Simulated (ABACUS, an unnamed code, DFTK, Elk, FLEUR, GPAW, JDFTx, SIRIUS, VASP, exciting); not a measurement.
**Sn: programs and potentials compared**

```
CELL_PARAMETERS angstrom
0.00000 3.23334 3.23334
3.23334 0.00000 3.23334
3.23334 3.23334 0.00000
ATOMIC_POSITIONS crystal
Sn 0.75000 0.75000 0.75000
Sn 0.50000 0.50000 0.50000
```

This isn't the form of Sn at room conditions, which is tetragonal (white tin).

Alike in all runs: task equation of state; functional PBEsol; k mesh 7 × 7 × 7; occupations fermi-dirac, width 0.05 eV; no spin polarisation; no spin-orbit coupling.

| program and potentials | plane-wave cutoff (eV) | notes | equilibrium volume (Å³/atom) | bulk modulus (GPa) |
| --- | --- | --- | --- | --- |
| DFTK, PseudoDojo SR PBEsol 0.4.1 standard (PBEsol) | 980 | - | 35.08 | 41.2 |
| SIRIUS, all-electron FP-LAPW, apw+lo standard | - | - | 34.94 | 40.1 |
| ABACUS, PseudoDojo NC SR 0.4.1 PBEsol standard, plane waves | 993 | - | 35.08 | 41.2 |
| VASP, PBE PAW files Sn_d, 520 eV | 520 | potentials made for PBE | ? | ? |
| GPAW, PAW data sets generated for this functional | 600 | - | 34.79 | 41.9 |
| exciting, all-electron LAPW+lo, shipped species files, valence relativity iora* | - | - | 34.94 | 42.0 |
| Elk, all-electron APW+lo, large basis | - | - | 34.99 | 41.2 |
| JDFTx, PseudoDojo-SR-PBEsol-0.4.1-standard with smoothed tails | 980 | - | 35.08 | 41.2 |
| SIRIUS, PseudoDojo 0.4.1 PBEsol standard (scalar relativistic) | 983 | - | 35.08 | 41.2 |
| FLEUR, all-electron, FLAPW | - | - | 34.97 | 41.6 |
| unnamed code, all-electron LAPW, scalar-relativistic | - | - | 34.99 | 41.3 |

**Question.** Estimate from the other rows what the run with VASP, PBE PAW files Sn_d, 520 eV gave.

**Answer.** Equilibrium volume 34.98 Å³/atom; bulk modulus 41.2 GPa. The other rows, which needn't bracket it: equilibrium volume 34.79 to 35.08; bulk modulus 40.1 to 42.0.

Time and hardware: PBEsol equation of state in GPAW, 2.2 min on one thread. The hosts were shared with other jobs. The unnamed code was a development build.
